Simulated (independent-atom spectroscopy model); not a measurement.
## Ba₂H₆Pt: X-ray fluorescence

Material: Ba₂H₆Pt, density 5.971 g/cm³ (from a DFT-relaxed cell). Simulated primary fluorescence of a thick homogeneous sample (Sherman equation, xraylib cascade cross sections); no secondary enhancement or detector response. Only a fixed set of main lines is modelled (Kα, Kβ; from Sc Lℓ, Lη, Lα, Lβ1-4,6,15, Lγ1-3; from Gd Mα and Mβ, which are rough), and Siegbahn partners within 80 eV are merged at their weighted mean. Lines under 1 keV or 0.3 % are left out.

Conditions: 17.479 keV photons, incidence 60°, take-off 40° from the surface.

```tsv
energy (keV)	assignment	relative intensity	depth (μm)
2.050	Pt Mα1,2	2.1	0.62
2.127	Pt Mβ	1.1	0.65
4.465	Ba Lα1,2	7.1	1.9
4.827	Ba Lβ1	5.0	2.2
4.897	Ba Lβ3,4	3.0	2.3
5.157	Ba Lβ2,15	1.6	2.5
5.531	Ba Lγ1	0.70	1.9
5.804	Ba Lγ2,3	0.54	1.8
8.266	Pt Lℓ	4.2	3.6
9.362	Pt Lα2	11.2	4.6
9.443	Pt Lα1	100.0	4.7
9.975	Pt Lη	1.9	5.2
10.840	Pt Lβ6	1.8	6.2
10.854	Pt Lβ4	7.8	6.2
11.071	Pt Lβ1	86.8	6.4
11.235	Pt Lβ3	9.8	6.6
11.248	Pt Lβ2,15	28.8	6.6
12.942	Pt Lγ1	17.4	6.6
13.273	Pt Lγ2	2.2	6.9
13.361	Pt Lγ3	2.5	6.1
```

The depth is the 1/e sampling depth of each line in this geometry.

No peak is listed for H: its lines are not excited, lie outside the range or fall under the cut.
